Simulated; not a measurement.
CrPb₂O₅: reading a single point

```xyz
16
Lattice="0.0000 5.6950 0.0000 7.0238 -2.8475 0.0000 3.0512 0.0000 -6.4752" Properties=species:S:1:pos:R:3 pbc="T T T"
Cr    3.4679    0.0000   -2.2469
Cr    6.6070    2.8475   -4.2283
Pb    2.5697    2.8475   -4.7528
Pb    7.5053    0.0000   -1.7224
O     2.9892    1.3520   -1.4187
O     7.0858   -1.4955   -5.0565
O     7.0858    1.4955   -5.0565
O     2.9892    4.3430   -1.4187
O     5.1166    0.0000   -2.3978
O     4.9584    2.8475   -4.0775
O     7.0238   -1.4238    0.0000
O     7.0238    1.4238    0.0000
Pb    4.7390    0.0000   -5.7792
Pb    5.3360    2.8475   -0.6961
O     2.7762    0.0000   -3.7511
O     7.2988    2.8475   -2.7241
```

Level: PBE, no spin polarisation; 420 eV; 5×5×4 Γ-centred mesh; fermi-dirac occupations (width 0.1 eV); the program, fixed geometry.

**Question.** Which orbitals make up the band edges?

**Answer.** Within 0.7 eV of the edges, the states project mainly on O p (67 %) and Pb s (21 %) below the gap and on Cr d (51 %) and O p (36 %) above it.

**Question.** Which atom feels the largest force, and which way?

**Answer.** The largest is on Pb3 (and as large on other atoms): 0.76 eV/Å, components (-0.45, 0.00, 0.61). It makes 137° with the line to a nearest neighbour, O11 at 2.29 Å, pointing away from it.

**Question.** Is the cell too large or too small?

**Answer.** The pressure is 2.3 GPa (compression positive), so with the atoms held at these fractions the cell would first expand. The principal stresses 1.7, 2.1, 3.1 GPa differ, so its shape would change too.

**Question.** Is it stable against the elements?

**Answer.** -1.54 eV an atom against the elements' usual phases (free molecules for gases, crystals otherwise, with no correction for O₂ or N₂), so it is bound against them; other compounds may still compete. Relaxing would lower it.

**Question.** Describe some of the short contacts.

**Answer.** Cr–O at 1.66 Å: least valence density 1.54 e/Å³ and ELF 0.37 there. Pb–O at 2.29 Å: least valence density 0.48 e/Å³ and ELF 0.20 there. These are pseudo-fields; inside the PAW spheres they differ from the all-electron ones.

**Question.** What is the band gap?

**Answer.** The gap on the k mesh is 1.85 eV; the mesh may miss the band edges, so the true gap of this level can be smaller.

Origin: a database entry at a rescaled volume. Caveats: no spin polarisation, so a magnetic state may lie lower; an odd or shifted mesh can miss the band edges, so this level's true gap may be smaller; no spin-orbit coupling, which can shift this gap by tenths of an eV.

The run behind this (16 atoms in its input) took 74 s of wall time on one thread (processor not recorded). The command was `dft run input.yaml --threads 1 --pin off --max-ram 2560MiB --backend cpu --events-out ev --progress --plain --runs-dir out`. The program was a development build.
